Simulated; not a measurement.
SrHg: course of a relaxation

Method: DFT PBE, scalar-relativistic, plane waves, PAW. (420 eV cutoff, 10×10×10 k-mesh, Gaussian smearing of 0.10 eV, no spin polarisation)

What was changed in SrCd: Cd → Hg on all its sites, cell and atoms relaxed.

Spin–orbit coupling is left out, which can shift energies with elements as heavy as these.

Input:

```yaml
crystal:
  lattice:
    - [3.9713416852, 0.0, 0.0]
    - [0.0, 3.9713416852, 0.0]
    - [0.0, 0.0, 3.9713416852]
  atoms:
    - { symbol: Sr, position: [0.5, 0.5, 0.5] }
    - { symbol: Hg, position: [0.0, 0.0, 0.0] }
basis:
  ecutwfc: 420
kpoints:
  mp_grid: { grid: [10, 10, 10] }
hamiltonian:
  xc: pbe
scf:
  occupations: { method: gaussian, width: 0.1 }
output:
  forces: true
  stress: true
  eigenvalues: true
relax:
  adjacent_minimum: "off"
  f_tol: 0.01
  max_steps: 60
  cell: { stress_tol: 0.1 }
```

F is the free energy. Steps run on the plane waves of an earlier cell, but the last one, and at times one on the way, on a freshly chosen basis, so a repeated geometry can differ a little in energy.

Steps:

| step | F − F(1) (eV) | largest force component (eV/Å) | V (Å³/atom) | P (GPa) |
| --- | --- | --- | --- | --- |
| 1 | 0.0000 | 0.000 | 31.317 | 1.04 |
| 2 | -0.0062 | 0.000 | 32.122 | 0.26 |
| 3 | -0.0066 | 0.000 | 32.394 | 0.01 |
| 4 | -0.0069 | 0.000 | 32.394 | 0.01 |

Relaxed structure:

```cif
data_structure
_symmetry_space_group_name_H-M 'P 1'
_symmetry_Int_Tables_number 1
_cell_length_a 4.0164
_cell_length_b 4.0164
_cell_length_c 4.0164
_cell_angle_alpha 90.000
_cell_angle_beta 90.000
_cell_angle_gamma 90.000
_cell_volume 64.79
loop_
_atom_site_label
_atom_site_type_symbol
_atom_site_fract_x
_atom_site_fract_y
_atom_site_fract_z
_atom_site_occupancy
Sr1 Sr 0.50000 0.50000 0.50000 1
Hg1 Hg 0.00000 0.00000 0.00000 1
```

The structure is cubic, space group Pm-3m (No. 221). The conventional cell has a = 4.016 Å, b = 4.016 Å, c = 4.016 Å, α = 90.00°, β = 90.00°, γ = 90.00°. Around Sr (site symmetry m-3m) lie 8 Hg at 3.48 Å. Hg (site symmetry m-3m) is surrounded by 8 Sr at 3.48 Å.

The run converged. The run took about 13 core-seconds.